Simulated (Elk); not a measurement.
## Cu L3-edge absorption of ZnCu

```
Zn Cu
1.0
     1.48804   -2.12128    0.00000
     1.48804    2.12128    0.00000
     0.00000    0.00000    4.14075
Zn Cu
1 1
Direct
  0.50000 0.50000 0.50000
  0.00000 0.00000 0.00000
```

Atoms are numbered in the order listed.

Structure from Materials Project entry mp-1215462 (possibly hypothetical), not relaxed further.

The calculation used DFT, PBE, all-electron APW+lo, Dirac cores, scalar-relativistic bands with second-variational spin-orbit coupling (Elk 11.2.3 with local patches).

Settings: a Γ-centred 12×12×7 k mesh, Fermi–Dirac smearing of 0.272 eV, R·Kmax = 8 on the mean sphere radius, lmax = 10, no spin polarisation; no run of a second program bears this one out, and levels, gaps and moments can depend on Elk's basis and start; second-variational spin–orbit splittings of p shells run somewhat low.

The Cu 2p shell is put among the bands by a local orbital, and Im ε is summed over dipole transitions between independent particles: no core hole and no many-body shifts, Lorentzian width 0.27 eV, then smoothed by a Gaussian of σ = 0.45 eV. The mean is that of the xx, yy and zz components. Energies count from the threshold (the core level to the lowest empty state), 908 eV on the Kohn–Sham scale; measured edges lie higher. Transitions from the deeper spin–orbit partner start 20.2 eV higher and lie outside the range shown. Heights depend on the basis, and the smearing of the occupations adds weight just under the threshold. Peak positions grow less certain, by 1 to 2 eV, past some 12 eV over an onset, and fine ripples come from the finite k mesh.

Where do the distinct peaks (prominence of 5 units or more within the range shown) of the orientation-averaged spectrum lie (height, with the largest as 100)?

2.6 eV (100), 13.7 eV (63).

Tabulate the spectrum, scaled to 100 at the maximum of the mean.


| E − threshold (eV) | mean | E ∥ x | E ∥ y | E ∥ z |
| --- | --- | --- | --- | --- |
| -1.4 | 12 | 12 | 12 | 12 |
| -0.4 | 42 | 41 | 43 | 42 |
| 0.6 | 67 | 67 | 64 | 70 |
| 1.6 | 84 | 83 | 78 | 92 |
| 2.6 | 100 | 98 | 93 | 109 |
| 3.6 | 91 | 91 | 87 | 95 |
| 4.6 | 80 | 80 | 78 | 82 |
| 5.6 | 68 | 68 | 66 | 69 |
| 6.6 | 60 | 60 | 59 | 62 |
| 7.6 | 61 | 61 | 61 | 62 |
| 8.6 | 57 | 56 | 56 | 57 |
| 9.6 | 48 | 47 | 48 | 49 |
| 10.6 | 54 | 53 | 55 | 53 |
| 11.5 | 56 | 55 | 57 | 56 |
| 12.5 | 58 | 57 | 58 | 57 |
| 13.5 | 63 | 62 | 65 | 63 |
| 14.5 | 56 | 56 | 56 | 56 |
| 15.5 | 50 | 52 | 49 | 49 |
| 16.5 | 43 | 45 | 42 | 42 |
| 17.5 | 38 | 38 | 37 | 39 |

Cost: the Elk run behind this (2 atoms in its input) took 19 min (wall time) on one thread (processor not recorded).
